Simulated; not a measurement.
## ScCuO2: stiffness from a series of strains

```xyz
4
Lattice="1.6077 0.9282 5.6963 -1.6077 0.9282 5.6963 0.0000 -1.8565 5.6963" Properties=species:S:1:pos:R:3 pbc="T T T"
Sc    0.0000    0.0000    8.5445
Cu    0.0000    0.0000    0.0000
O     0.0000    0.0000    1.7978
O     0.0000    0.0000   15.2912
```

Atoms are numbered in the order listed.

The conventional cell has a = 3.215 Å, b = 3.215 Å, c = 17.089 Å, α = 90.00°, β = 90.00°, γ = 120.00°. Sc (atom 1) has 6 O at 2.13 Å as nearest neighbours. Around Cu (atom 2) lie 2 O at 1.80 Å. Around O (atom 3) lie 1 Cu at 1.80 Å.

The geometry is COD entry 1539824, unchecked; take it as a test cell.

All numbers below come from DFT, PBEsol, all-electron LAPW, scalar-relativistic.

Sampling and basis: a Γ-centred 12×12×12 k mesh, Fermi–Dirac smearing of 0.05 eV, basis error target 1 meV/atom, no spin polarisation.

The strain is applied along the Cartesian axes of the cell as listed (the other components stay zero). Fractional coordinates are held (clamped ions).

σ is the change of stress from the unstrained cell, whose pressure is -2.83 GPa (positive in compression); in σ tension is positive, so slopes are stress–strain coefficients at that pressure.

Only quantities that a quadratic follows smoothly over the whole series are listed; rougher ones are left out.

```csv
εxx = εyy,σzz (GPa),σxx (GPa)
-0.0200,-3.21,-6.28
0.0000,0.00,0.00
0.0100,1.36,2.70
0.0200,2.57,5.13
```

Q: Fit the series and read off the stiffness at zero strain.

A: Least-squares fits y = p0 + p1 x + p2 x² to the rows give σzz (GPa): p1 = 144, p2 = -800; σxx (GPa): p1 = 285, p2 = -1400. So C13 + C23 = 144 GPa and C11 + C12 = 285 GPa, for these axes.

Q: One run, at εxx = εyy = -0.0100, is withheld. Predict its row.

A: The fits give -1.53, -3.00; the run gave -1.52, -2.98.

Time and hardware: 5 timed runs behind this (inputs of 4 atoms) took 2.4 to 5.3 min of wall time each (median 2.6 min), on one thread of Arm Neoverse V1 or Intel Xeon Platinum 8488C (Sapphire Rapids). Launch command: `dft run input.yaml --threads 1 --pin off --max-ram 4096MiB --backend cpu --events-out ev --progress --plain --runs-dir out`. The hosts were shared, and the program was a development build.
